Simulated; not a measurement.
# KNbO3 (P4mm): notebook, part 2 of 2

The steps go on from the part before.

### 3 Electrostatic potential, PBEsol+U, spin-orbit coupling, no magnetisation

Input file input.yaml:

```yaml
crystal:
  lattice:
    - [3.996, 0.0, 0.0]
    - [0.0, 3.996, 0.0]
    - [0.0, 0.0, 4.063]
  atoms:
    - { symbol: Nb, position: [0.5, 0.5, 0.5] }
    - { symbol: K, position: [0.0, 0.0, 0.018] }
    - { symbol: O, position: [0.0, 0.5, 0.54] }
    - { symbol: O, position: [0.5, 0.0, 0.54] }
    - { symbol: O, position: [0.5, 0.5, 0.044] }
hamiltonian:
  xc: pbesol
  pseudopotentials: { kind: paw_fr }
  hubbard: { sites: [{ species: Nb, l: d, u_eff: 5.0 }] }
magnetization:
  noncollinear: true
  spin_orbit: true
kpoints:
  mp_grid: { grid: [7, 7, 7] }
scf:
  occupations: { method: methfessel_paxton, width: 0.1 }
output:
  forces: true
  stress: true
  eigenvalues: true
  write_density: true
  write_potential: true
  elf: true
  volumetric_format: npy
```

Potentials or basis: built-in PAW.

On the command line:

```
dft run input.yaml --threads 2 --pin off --max-ram 5120MiB --backend cpu --events-out ev --progress --plain --runs-dir out
```

Log:

```text
Warning: RAYON_NUM_THREADS=2 ignored (pool sized by the plan → 2); use --threads N
Nb: projections on atomic orbitals take those of the free atom [Ar 3d10] 4s2 4p6 4d4 5s1, of charge +0.00 (hamiltonian.pseudopotentials.projection_atoms); the dataset's partial waves leave at most 2.8e-8 of an orbital's norm unspanned inside its sphere
K: projections on atomic orbitals take those of the free atom [Ne] 3s2 3p6 4s1, of charge +0.00 (hamiltonian.pseudopotentials.projection_atoms); the dataset's partial waves leave at most 5.3e-11 of an orbital's norm unspanned inside its sphere
O: projections on atomic orbitals take those of the free atom [He] 2s2 2p4, of charge +0.00 (hamiltonian.pseudopotentials.projection_atoms); the dataset's partial waves leave at most 1.5e-11 of an orbital's norm unspanned inside its sphere
Engine: dft, x86_64-unknown-linux-gnu
Pseudopotentials: kind: paw_fr
Pseudopotential: Nb, paw_fr, valence charge 13, recommended cutoff 420 eV (normal), Nb.paw#standard-fr
Pseudopotential: K, paw_fr, valence charge 9, recommended cutoff 420 eV (normal), K.paw#standard-fr
Pseudopotential: O, paw_fr, valence charge 6, recommended cutoff 420 eV (normal), O.paw#standard-fr
Functional definition: PBEsol
  exchange = pbesol_x
  correlation = pbesol_c
non-collinear run that drives no moment, with spin-orbit: no starting moment large enough to seed its density (crystal.atoms[].spin), no starting occupations that ask for one, no magnetisation constraint and no magnetic field, so the semilocal B_xc is pinned to zero
Crystal: 5 atoms, lattice volume = 64.878 Å³
Basis set: ecut = 420 eV, 1277 PW (Γ), exchange–correlation on 54×54×60 points (8 copies of the dense FFT grid, shifted against one another)
Bands: 50, of which v1, the nominal top of the filled ones, is band 40 counted from 1 (39 counted from 0)
Symmetry: 8 space group operations + 8 with time reversal
[... 53 lines left out ...]
  E_hubbard    = 5.222383  (on-site DFT+U / exact-exchange correction)
  E_vhub       = 2.929694  (the Hubbard potential's part of the band-sum identity)
  E_paw        = -4235.262429  (= ΣΔE_a)
  E_vpaw       = -242.579956  (= ΣTr[D̂ρ^β])
  E_aug_tail   = 0.007326  (compensation charges beyond the density's cutoff)
  E_ewald      = -2795.138623
  E_core_change = 0.403675  (= ΣΔE_core)
  E_smearing   = 0.000000  (= −TS)
  E_closure    = 0.000000  (closes the sum)
  Σ components = -7694.989398   (vs F -7694.989398, Δ=0.00e0)
--- Hubbard shell moments (per corrected site; Tr N, ν in electrons; μ in μ_B) ---
  shell 0: Tr N=3.0060  μ_S=(+0.0000, -0.0000, -0.0000)  μ_L=(+0.0000, -0.0000, -0.0000)  μ=(+0.0000, -0.0000, -0.0000)  ν=0.0086 (axis n/a)
--- Forces (eV/Å), atoms counted from 1 ---
  atom   1  Nb    -0.00000000     0.00000000     0.43026019
  atom   2  K     -0.00000000     0.00000000    -0.05957047
  atom   3  O      0.00000000     0.00000000    -0.04911069
  atom   4  O      0.00000000     0.00000000    -0.04911069
  atom   5  O     -0.00000000     0.00000000    -0.27247325
  max |Σ_I F_I| component: 4.91e-6 eV/Å
--- Stress (GPa, compression-positive) ---
       -2.111810       0.000000      -0.000000
        0.000000      -2.111810       0.000000
       -0.000000       0.000000       0.559205
  P = ⅓ Tr σ = -1.2215 GPa (-12.215 kbar)
--- Band table (eV; the first three rows and the last of 40) ---
  k-point 0: bands = ["-47.2276", "-47.2276", "-24.7818", "-24.7818", "-22.7140", "-22.7140", "-22.6284", "-22.6284", "-18.9556", "-18.9556", "-8.7916", "-8.7916", "-8.1805", "-8.1805", "-8.1314", "-8.1314", "-2.7508", "-2.7508", "-2.4903", "-2.4903", "-2.4884", "-2.4884", "5.8209", "5.8209", "6.0285", "6.0285", "6.0450", "6.0450", "6.8053", "6.8053", "6.8294", "6.8294", "7.1954", "7.1954", "7.2767", "7.2767", "7.4977", "7.4977", "7.5364", "7.5364", "10.4799", "10.4799", "10.9417", "10.9417", "11.0381", "11.0381", "13.7741", "13.7741", "13.8853", "13.8853"]
  k-point 1: bands = ["-47.2272", "-47.2272", "-24.7867", "-24.7867", "-22.7277", "-22.7277", "-22.6277", "-22.6277", "-18.9509", "-18.9509", "-8.7388", "-8.7388", "-8.1284", "-8.1284", "-8.1048", "-8.1048", "-2.7362", "-2.7362", "-2.4805", "-2.4805", "-2.4686", "-2.4686", "5.3823", "5.3823", "5.8593", "5.8593", "5.9705", "5.9705", "6.6403", "6.6403", "6.6768", "6.6768", "6.9648", "6.9648", "7.1090", "7.1090", "7.5000", "7.5000", "7.5461", "7.5461", "10.5009", "10.5009", "11.3005", "11.3005", "11.3926", "11.3926", "13.7801", "13.7801", "14.5369", "14.5369"]
  k-point 2: bands = ["-47.2256", "-47.2256", "-24.7979", "-24.7979", "-22.7583", "-22.7583", "-22.6259", "-22.6259", "-18.9404", "-18.9404", "-8.6786", "-8.6786", "-8.1216", "-8.1216", "-7.8554", "-7.8554", "-2.7058", "-2.7058", "-2.4628", "-2.4628", "-2.4170", "-2.4170", "4.1913", "4.1913", "5.6896", "5.6896", "5.7767", "5.7767", "6.3753", "6.3753", "6.4464", "6.4464", "6.5455", "6.5455", "6.9236", "6.9236", "7.4870", "7.4870", "7.5432", "7.5432", "10.5448", "10.5448", "12.0863", "12.0863", "12.1766", "12.1766", "13.7944", "13.7944", "15.4566", "15.4566"]
  k-point 39: bands = ["-47.2225", "-47.2225", "-24.8569", "-24.8556", "-22.8196", "-22.8174", "-22.7482", "-22.7482", "-18.9017", "-18.9017", "-7.6306", "-7.6186", "-7.4367", "-7.4279", "-7.3596", "-7.3585", "-2.9233", "-2.9110", "-2.6875", "-2.6846", "-2.6600", "-2.6449", "3.2585", "3.2621", "3.2847", "3.2867", "3.8102", "3.8118", "4.6407", "4.6438", "4.7066", "4.7096", "4.7320", "4.7345", "8.0836", "8.0837", "8.1155", "8.1160", "8.3227", "8.3241", "13.5012", "13.5224", "13.5578", "13.5607", "13.6735", "13.6923", "16.7916", "16.8172", "17.1436", "17.1528"]
Occupation matrices written to <dir>
```

Run time: 18 s. Hardware: 2 threads of Intel Xeon Platinum 8488C (Sapphire Rapids), shared host; peak memory 0.8 GiB.

What came out:

```yaml
Free_energy: -7694.9894 eV
Pressure: -1.2 GPa
Largest_force: 0.430 eV/Å
Band_gap_on_the_k_mesh: 2.16 eV, indirect (least direct gap 2.94 eV)
```

Forces on the atoms (eV/Å):
```
Nb   0.000  0.000  0.430
K    0.000  0.000 -0.060
O    0.000  0.000 -0.049
O    0.000  0.000 -0.049
O    0.000  0.000 -0.272
```

Caveat: odd divisions of the mesh miss points on the zone boundary, where band edges often lie, so the gap on the mesh can be too wide; the pressure holds a Pulay correction of +0.6 GPa for the finite cutoff; the PAW data sets come from PBE, with cores solved anew for the run's functional, which leaves a small shift of forces and pressure.
